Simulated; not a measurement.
A plane-wave DFT run (scalar-relativistic PAW potentials unless the input names others): input and command.

```yaml
crystal:
  lattice:
    - [-3.027016265, 3.027016265, 2.4872491781]
    - [3.027016265, -3.027016265, 2.4872491781]
    - [3.027016265, 3.027016265, -2.4872491781]
  atoms:
    - { symbol: Ta, position: [0.6621979404, 0.8378020596, 0.5] }
    - { symbol: Ta, position: [0.8378020596, 0.3378020596, 0.1756041192] }
    - { symbol: Ta, position: [0.3378020596, 0.1621979404, 0.5] }
    - { symbol: Ta, position: [0.1621979404, 0.6621979404, 0.8243958808] }
    - { symbol: Si, position: [0.25, 0.25, 0.0] }
    - { symbol: Si, position: [0.75, 0.75, 0.0] }
basis:
  ecutwfc: 420
kpoints:
  mp_grid: { grid: [10, 10, 10] }
hamiltonian:
  xc: lda
scf:
  occupations: { method: fermi_dirac, width: 0.15 }
  convergence: { dr2_threshold: 1.0e-16 }
  max_iter: 60
output:
  forces: true
  eigenvalues: true
  stress: true
```

```bash
dft run input.yaml --threads 2 --pin off --max-ram 7168MiB --backend cpu --events-out ev --progress --plain --runs-dir out
```

Abridged log:
```
Basis set: ecut = 420 eV, 1785 PW (Γ)
Bands: 37, of which v1, the nominal top of the filled ones, is band 30 counted from 1 (29 counted from 0)
Symmetry: 16 space group operations
k-points: 102 of 1000
SCF iter   1: F=—  HF=-39951.358317 eV  |F-HF|=—  |Δ(HF+E_count)|=         —  Δρ=5.27e-3  dr2=1.82e-2  ethr=1.77e-3  ⟨swp⟩=5.3  Hψ=15822  notcnv=0
SCF iter   2: F=—  HF=-39951.355365 eV  |F-HF|=—  |Δ(HF+E_count)|=   2.95e-3  Δρ=3.09e-3  dr2=5.53e-3  ethr=3.03e-5  ⟨swp⟩=1.9  Hψ=4974  notcnv=0
SCF iter   3: F=—  HF=-39951.354272 eV  |F-HF|=—  |Δ(HF+E_count)|=   1.09e-3  Δρ=4.28e-4  dr2=1.31e-4  ethr=9.21e-6  ⟨swp⟩=2.1  Hψ=4786  notcnv=0
SCF iter   4: F=—  HF=-39951.354235 eV  |F-HF|=—  |Δ(HF+E_count)|=   3.70e-5  Δρ=6.76e-5  dr2=2.05e-6  ethr=2.19e-7  ⟨swp⟩=2.0  Hψ=5280  notcnv=0
SCF iter   5: F=—  HF=-39951.354234 eV  |F-HF|=—  |Δ(HF+E_count)|=   9.95e-7  Δρ=6.21e-6  dr2=5.32e-8  ethr=3.42e-9  ⟨swp⟩=2.0  Hψ=5430  notcnv=0
SCF iter   6: F=—  HF=-39951.354234 eV  |F-HF|=—  |Δ(HF+E_count)|=   1.21e-8  Δρ=1.46e-6  dr2=3.93e-9  ethr=8.87e-11  ⟨swp⟩=2.0  Hψ=5246  notcnv=0
SCF iter   7: F=—  HF=-39951.354234 eV  |F-HF|=—  |Δ(HF+E_count)|=  9.46e-10  Δρ=2.85e-7  dr2=1.54e-10  ethr=6.55e-12  ⟨swp⟩=2.0  Hψ=5210  notcnv=0
SCF iter   8: F=—  HF=-39951.354234 eV  |F-HF|=—  |Δ(HF+E_count)|=  1.46e-11  Δρ=4.22e-8  dr2=3.34e-12  ethr=2.57e-13 (applied; sched 1.00e-12)  ⟨swp⟩=2.0  Hψ=5272  notcnv=0
SCF iter   9: F=—  HF=-39951.354234 eV  |F-HF|=—  |Δ(HF+E_count)|=  2.18e-11  Δρ=4.95e-9  dr2=2.79e-14  ethr=5.56e-15 (applied; sched 1.00e-12)  ⟨swp⟩=2.2  Hψ=5618  notcnv=0
SCF iter  10: F=—  HF=-39951.354234 eV  |F-HF|=—  |Δ(HF+E_count)|=  2.91e-11  Δρ=6.24e-10  dr2=2.65e-16  ethr=4.64e-17 (applied; sched 1.00e-12)  ⟨swp⟩=2.4  Hψ=6710  notcnv=0
SCF iter  11: F=-39951.354234 eV  HF=-39951.354234 eV  |F-HF|=0.00e0  |Δ(HF+E_count)|=  1.46e-11  Δρ=9.51e-11  dr2=9.10e-18  ethr=1.00e-12  ⟨swp⟩=2.0  Hψ=7214  notcnv=0
SCF 1 converged in 11 iterations: F = -39951.354234 eV  dr2 = 9.10e-18
SCF converged after 11 iterations
Free energy (F): -39951.354234 eV
Harris-Foulkes:  -39951.354234 eV  (|F-HF|=0.00e0)
Internal energy: -39951.095549 eV  (E = F + TS)
E sigma→0 (E₀):  -39951.224892 eV
Entropy (-TS):   -0.258685 eV (-43.114 meV/atom)
Fermi energy:    18.304499 eV
--- Forces (eV/Å), atoms counted from 1 ---
  atom   1  Ta    -0.00012749     0.00012749     0.00000000
  atom   2  Ta    -0.00012749    -0.00012749     0.00000000
  atom   3  Ta     0.00012749    -0.00012749     0.00000000
  atom   4  Ta     0.00012749     0.00012749     0.00000000
  atom   5  Si     0.00000000     0.00000000     0.00000000
  atom   6  Si     0.00000000     0.00000000     0.00000000
--- Stress (GPa, compression-positive) ---
        4.954074       0.000000       0.000000
        0.000000       4.954074       0.000000
        0.000000       0.000000       4.946638
  P = ⅓ Tr σ = 4.9516 GPa (49.516 kbar)
```

One setting here is needlessly strict: a threshold far tighter than needed (scf.convergence.dr2_threshold: not typed → 1e-16). It leaves the result as it was and can only cost iterations: the run converged in 11 SCF iterations with an energy at zero smearing within 0.01 meV/atom of the reference's, pressure 4.95 GPa, largest force 0.000 eV/Å, no gap on the mesh. A reference run on usual settings, whose relaxation ended at this geometry, converged, and the end of its own relaxation has pressure 4.95 GPa, largest force 0.000 eV/Å, no gap on the mesh (its cell was held, or driven to that pressure on purpose).

The run took 13 s on 2 threads of AMD EPYC 7R43 64-Core Processor (Zen 3), on a shared host, peak memory 0.56 GiB.